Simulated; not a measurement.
## Gradients around a point defect in Al2O3 with Si replacing Al

Defect: Si replacing Al, cell charge +1, 40 atoms; a supercell of Al2O3 (corundum type, R-3c) built from a measured structure from the Crystallography Open Database (COD), with the ions relaxed around the defect (PBE).

Space group R3:H (No. 146); a = 9.5210, c = 12.9956 Å, γ = 120.00°.

| site | Wyckoff | site symmetry | x | y | z |
| --- | --- | --- | --- | --- | --- |
| Si | 3a | 3. | 0.0000 | 0.0000 | 0.3487 |
| Al2 | 9b | 1 | 0.1653 | 0.8336 | 0.6855 |
| Al5 | 3a | 3. | 0.0000 | 0.0000 | 0.1439 |
| Al6 | 9b | 1 | 0.1650 | 0.8317 | 0.4814 |
| Al9 | 3a | 3. | 0.0000 | 0.0000 | 0.6482 |
| Al10 | 9b | 1 | 0.8329 | 0.1689 | 0.3143 |
| Al13 | 3a | 3. | 0.0000 | 0.0000 | 0.8517 |
| Al14 | 9b | 1 | 0.8322 | 0.1660 | 0.5203 |
| O17 | 9b | 1 | 0.8198 | 0.9874 | 0.5835 |
| O18 | 9b | 1 | 0.3199 | 0.4865 | 0.5837 |
| O19 | 9b | 1 | 0.1486 | 0.1479 | 0.2533 |
| O20 | 9b | 1 | 0.3189 | 0.9869 | 0.5822 |
| O29 | 9b | 1 | 0.1688 | 0.0100 | 0.4129 |
| O30 | 9b | 1 | 0.6809 | 0.5165 | 0.4174 |
| O31 | 9b | 1 | 0.8470 | 0.8455 | 0.7498 |
| O32 | 9b | 1 | 0.6811 | 0.0162 | 0.4182 |

One atom of each set is listed; the run and its k-mesh use a cell of 40 atoms with edges of 7.00, 7.00, 7.00 Å.

Level of theory: DFT, PBE, plane waves and PAW (field gradients read without the response of the frozen cores, which leaves them typically 4 to 6 % off), scalar-relativistic, 420 eV cutoff, Γ-centred 4×4×4 k-points, Fermi–Dirac smearing 0.01 eV, cell charge +1.

C_Q = eQV_zz/h, which is 24.18 MHz for Q = 1 b and V_zz = 10²¹ V/m²; η = (V_xx − V_yy)/V_zz.

Moments used: Q(17O) = -25.58 mb; Q(27Al) = 146.6 mb. A dash for C_Q marks nuclei without such a moment.

**Question.** What gradients do the nuclei at and around the defect feel?

**Answer.** The run is not spin-polarised.

| site | atoms alike | distance (Å) | V_zz (10²¹ V/m²) | η | C_Q (MHz) |
| --- | --- | --- | --- | --- | --- |
| Si | 1 | 0.00 | 0.61 | 0.00 | – |
| O29 | 3 | 1.77 | 6.58 | 0.80 | -4.07 |
| O19 | 3 | 1.88 | -4.86 | 0.78 | 3.00 |
| Al5 | 1 | 2.66 | 0.99 | 0.00 | 3.49 |
| Al10 | 3 | 2.81 | 0.66 | 0.57 | 2.33 |
| Al6 | 3 | 3.24 | 0.79 | 0.83 | 2.79 |
| O32 | 3 | 3.24 | -3.66 | 0.50 | 2.26 |
| Al14 | 3 | 3.46 | 1.77 | 0.36 | 6.29 |
| O17 | 3 | 3.47 | -3.80 | 0.59 | 2.35 |
| O20 | 3 | 3.55 | -4.34 | 0.64 | 2.69 |
| O30 | 3 | 3.83 | -4.23 | 0.46 | 2.62 |
| Al9 | 1 | 3.89 | 0.58 | 0.00 | 2.05 |
| O18 | 3 | 4.41 | -3.78 | 0.52 | 2.34 |
| Al13 | 1 | 5.89 | 0.52 | 0.00 | 1.83 |

The nearest sites are listed, then the nearest (where missing) and the farthest of each element: 14 of 16 sites, with |V_zz| up to 4.07 on the others.

In the pure host the sites of Al and O aren't cubic and carry a gradient already, which isn't given here, so their values aren't the defect's effect alone.

The impurity has 6 O at 1.77–1.88 Å.

The defect repeats with the cell of 40 atoms, so it feels its images. Al14, O30 and Al13 lie about as near to a second image as to the first, so V_zz and η there (zeros too) aren't those beside a lone defect. The relaxation keeps the site symmetry 3 of the start, so the impurity can move only along its axis; a start off the site could end lower. A uniform background compensates the cell's charge. The cell keeps the host's lattice, and with the defect in it the PBE pressure is 8 GPa (in a charged cell this depends on the convention for the mean potential).

Run time: the run behind this (40 atoms in its input) took 20 s (wall time) on 4 threads of AMD EPYC 9R45 (Zen 5), with a peak memory of 1.6 GiB. Command: `dft run input.yaml --threads 4 --pin off --max-ram 8192MiB --backend cpu --events-out ev --progress --plain --runs-dir out`. The machine was shared, and the program was a development build.
